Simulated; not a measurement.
## TiRh, space group P4/mmm: an equation of state with a fit, step by step

Program: the program's Python interface.

At the Python prompt:
```pycon
>>> import dft as az
>>> from ase.eos import EquationOfState
>>> from ase.units import GPa
>>> import numpy as np
>>> vectors0 = np.array([
...     [2.988, 0.0, 0.0],
...     [0.0, 2.988, 0.0],
...     [0.0, 0.0, 3.35],
... ])
>>> sites = [
...     ("Ti", (0.5, 0.5, 0.5)),
...     ("Rh", (0.0, 0.0, 0.0)),
... ]
>>> def build(cell):
...     crystal = az.Crystal(lattice=az.Lattice.of(cell))
...     for symbol, position in sites:
...         crystal = crystal.atom(symbol, position)
...     return crystal
...
>>> volumes, energies, pressures = [], [], []
>>> for scale in np.linspace(0.9, 1.1, 9):
...     cell = vectors0 * scale ** (1 / 3)
...     setup = (
...         build(cell).calculation()
...         .functional("pbe")
...         .basis(18 * az.Ha)
...         .pseudopotentials("paw")
...         .occupations(az.OccupationsMethod.FERMI_DIRAC, width=0.15)
...         .kpoints(8, 8, 7)
...         .stress()
...     )
...     summary = setup.run(threads=1, pin="off").report
...     volumes.append(abs(np.linalg.det(cell)) / len(sites))
...     energies.append(summary["free_energy_ev"] / len(sites))
...     pressures.append(np.trace(summary["stress_gpa"]) / 3)
...     print(f"V = {volumes[-1]:8.4f} A^3/atom  F = {energies[-1]:.5f} eV/atom  P = {pressures[-1]:8.3f} GPa")
...
V =  13.4592 A^3/atom  F = -4451.94552 eV/atom  P =   26.259 GPa
V =  13.8330 A^3/atom  F = -4451.99765 eV/atom  P =   18.591 GPa
V =  14.2069 A^3/atom  F = -4452.03304 eV/atom  P =   11.893 GPa
V =  14.5808 A^3/atom  F = -4452.05381 eV/atom  P =    6.041 GPa
V =  14.9546 A^3/atom  F = -4452.06181 eV/atom  P =    0.929 GPa
V =  15.3285 A^3/atom  F = -4452.05865 eV/atom  P =   -3.535 GPa
V =  15.7024 A^3/atom  F = -4452.04576 eV/atom  P =   -7.429 GPa
V =  16.0762 A^3/atom  F = -4452.02437 eV/atom  P =  -10.824 GPa
V =  16.4501 A^3/atom  F = -4451.99559 eV/atom  P =  -13.780 GPa
>>> eos = EquationOfState(volumes, energies, eos="vinet")
>>> v0, e0, bulk = eos.fit()
>>> print(f"V0 = {v0:.4f} A^3/atom, E0 = {e0:.5f} eV/atom, B = {bulk / GPa:.1f} GPa")
V0 = 15.0284 A^3/atom, E0 = -4452.06203 eV/atom, B = 186.8 GPa
>>> eos.plot("eos.png")
<Axes: title={'center': 'vinet: E: -4452.062 eV, V: 15.028 Å$^3$, B: 186.844 GPa'}, xlabel='volume [Å$^3$]', ylabel='energy [eV]'>
```

A third-order Birch-Murnaghan fit through the 9 points (the script's own form differs a little) has its minimum at 15.03 Å³ an atom, 0.5 % above the typed cell, with a bulk modulus of 187 GPa and dB/dP = 4.4. From that minimum the energy rises by 116.5 meV an atom on the compressed side and 66.4 meV on the expanded side.

Caveats:
- Absolute energies stand on the zero of these potentials, so only differences at equal settings mean something.
- Spin is left out of this run.
- Shape and fractional positions are held along the curve, so the bulk modulus is an upper value where they are free to relax.
- The mesh is modest for a metal, so energies can be off by several to tens of meV an atom and pressures by half a GPa or more; differences at equal mesh fare better.
- A Fermi-Dirac width this large means warm electrons, whose thermal share enters the free energy.
- Pressure is positive in compression.
- The structure is a deposited one; some such entries were measured under pressure or heat, so a shift against it needn't be the functional's error alone.
- It ran for 11 s on 1 thread of Intel(R) Xeon(R) 6975P-C (Granite Rapids) (shared host), peak memory 0.43 GiB.

(Lines on the test bed's own set-up are left out of the output.)
